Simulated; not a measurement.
SnSb at several levels of theory

One geometry, relaxed with PBE, and single points on it; plane waves with PAW potentials, scalar-relativistic unless the row names spin-orbit coupling. No spin polarisation. Meshes are on the primitive cell of 2 atoms. Gaps are the least over mesh and band path; pressure is positive in compression. Smearing is Gaussian, 0.10 eV.

Space group R-3m:H (No. 166). a = 4.371 Å, b = 4.371 Å, c = 10.739 Å, α = 90.00°, β = 90.00°, γ = 120.00°
| atom | site | symmetry | x | y | z |
| --- | --- | --- | --- | --- | --- |
| Sn | 3a | -3m | 0.0000 | 0.0000 | 0.0000 |
| Sb | 3b | -3m | 0.6667 | 0.3333 | 0.8333 |

| level | cutoff (eV) | k mesh | gap (eV) | pressure (GPa) | rough cost with bands (core-min) |
| --- | --- | --- | --- | --- | --- |
| PBE | 420 | 12×12×12 | 0 | 0.0 | 0.5 |

**Question.** What do r2SCAN, PBE with spin-orbit coupling, LDA give on the same cell?

**Answer.**
```tsv
level	cutoff (eV)	k mesh	gap (eV)	pressure (GPa)	rough cost with bands (core-min)
r2SCAN	500	12×12×12	0	-1.4	0.8
PBE with spin-orbit coupling	420	12×12×12	0	0.1	1
LDA	420	12×12×12	0	-3.9	0.5
```

Spin-orbit coupling is left out except in a row that names it, which matters for the bands of heavy elements.

Hardware used for the timed runs behind this: one thread of Arm Neoverse V1 (where recorded). Some hosts were shared, and the program was a development build.
